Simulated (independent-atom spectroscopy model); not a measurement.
Photoelectron survey of NaAlSi

Material: NaAlSi, density 2.055 g/cm³ (from a cell in the Crystallography Open Database). Simulated survey. Each area is atoms × Dirac-Hartree-Slater cross section × dipole angular factor (unpolarised light) × TPP-2M mean free path, with flat transmission and tabulated elemental binding energies, so there are no chemical shifts. The TPP-2M gap parameter is set to 0, which shortens the paths if the solid is an insulator. At this photon energy non-dipole terms are ignored and TPP-2M is extrapolated. Listed are full shells bound by more than 14 eV, with kinetic energy above 150 eV and area above 1 % of the strongest (a doublet is listed only if both partners pass the cuts on binding and kinetic energy, and then whole if its stronger partner passes 1 %); Auger lines and the 2s levels of N, O and F are left out, and shallow levels are bands in real solids.

Input settings:

```yaml
task: "xps"
elements: ["Na", "Al", "Si"]
counts: [1, 1, 1]
density: 2.055   # g/cm^3
photon_energy: 5414.7   # eV
source_analyser_angle: 45   # deg
valence_electrons: 8
tpp_gap_parameter: 0.0   # eV
```

Conditions: photon energy 5414.7 eV, 45° between source and analyser.

```tsv
binding energy (eV)	assignment	relative intensity
63.5	Na 2s	3.1
72.6	Al 2p	1.6
99.2	Si 2p3/2	1.7
99.8	Si 2p1/2	0.89
117.8	Al 2s	6.3
149.7	Si 2s	8.5
1070.8	Na 1s	47.0
1559.0	Al 1s	80.8
1839.0	Si 1s	100.0
```

**Question.** How do the shares of the listed intensity compare with the atomic fractions?

**Answer.** Si: 44.4 % of the intensity, 33.3 % of the atoms; Al: 35.5 % of the intensity, 33.3 % of the atoms; Na: 20.1 % of the intensity, 33.3 % of the atoms. Subshell cross sections and mean free paths differ from peak to peak.
